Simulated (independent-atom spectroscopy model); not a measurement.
## Electron backscattering and penetration of ZrAg

Material: ZrAg, density 8.326 g/cm³ (from a cell in the Crystallography Open Database). Simulated by single-scattering Monte Carlo in a thick homogeneous target (6000 tracks per energy, so values carry statistical noise): Dirac partial-wave elastic cross sections of free atoms and continuous slowing down by the Joy-Luo formula, without straggling or secondary electrons. Tracks are followed down to 3 % of the beam energy or 100 eV, whichever is larger.

Beam tilt 0° from the normal.

```tsv
beam (keV)	backscatter coefficient	mean exit energy / beam energy	depth holding 99 % of tracks (nm)	median deposition depth (nm)	radius holding 90 % of exits (nm)
2	0.38	0.72	36	10	16
15	0.38	0.73	710	210	370
20	0.38	0.72	1100	330	610
```

Run: 1.4 s of CPU time on 1 thread of Intel(R) Xeon(R) Processor @ 2.60GHz (shared host), peak memory 0.87 GiB.
